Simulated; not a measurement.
CuO:

```
Cu O
1.0
     0.18960   -2.17229   -2.04314
    -2.01972    0.10630   -1.95984
     2.38320    2.28584   -4.38944
Cu O
2 2
Direct
  0.45623 0.53069 0.48541
  0.97428 0.98587 0.02436
  0.80166 0.74472 0.73928
  0.26782 0.23873 0.25095
```

The cell comes from a database or a generator and needn't be the stable form of this composition.

Base run:

| Quantity | Value |
| --- | --- |
| Program | unnamed code |
| Functional | LDA |
| Potentials or basis | built-in PAW |
| Cutoff | 420 eV (not typed: the program's choice for these potentials) |
| k mesh | 10 × 10 × 5 |
| Occupations | fermi-dirac, width 0.05 eV |
| Spin | no spin polarisation |
| Hubbard terms | Cu d U = 4.5 eV |

Its results: band gap on the k mesh none (metal or under the smearing width); pressure -16.1 GPa; largest force 1.427 eV/Å.

**Question.** The run is repeated on the same cell with these changes: functional from LDA to PBE. What comes out?

**Answer.** Band gap on the k mesh none (metal or under the smearing width); pressure -1.1 GPa; largest force 1.644 eV/Å.

PBE binds less tightly than LDA, so the same cell stands under more pressure.

Caveats: the run has no spin polarisation; U without spin polarisation on a metal has little footing; forces of over 1 eV/Å show positions far from the minimum, so gaps and moduli don't describe the material at rest; the PAW data sets come from PBE, with cores solved anew for the run's functional, which leaves a small shift of forces and pressure (some runs).

Wall times with 4 atoms in the input: PBE+U band structure, 34 s on 2 threads of Arm Neoverse V2; LDA+U band structure, 41 s on 2 threads of Arm Neoverse V1. Launch command: `dft run input.yaml --threads 2 --pin off --max-ram 5632MiB --backend cpu --events-out ev --progress --plain --runs-dir out`. The times give a sense of scale, and aren't a controlled comparison. The hosts were shared with other jobs. The program was a development build.
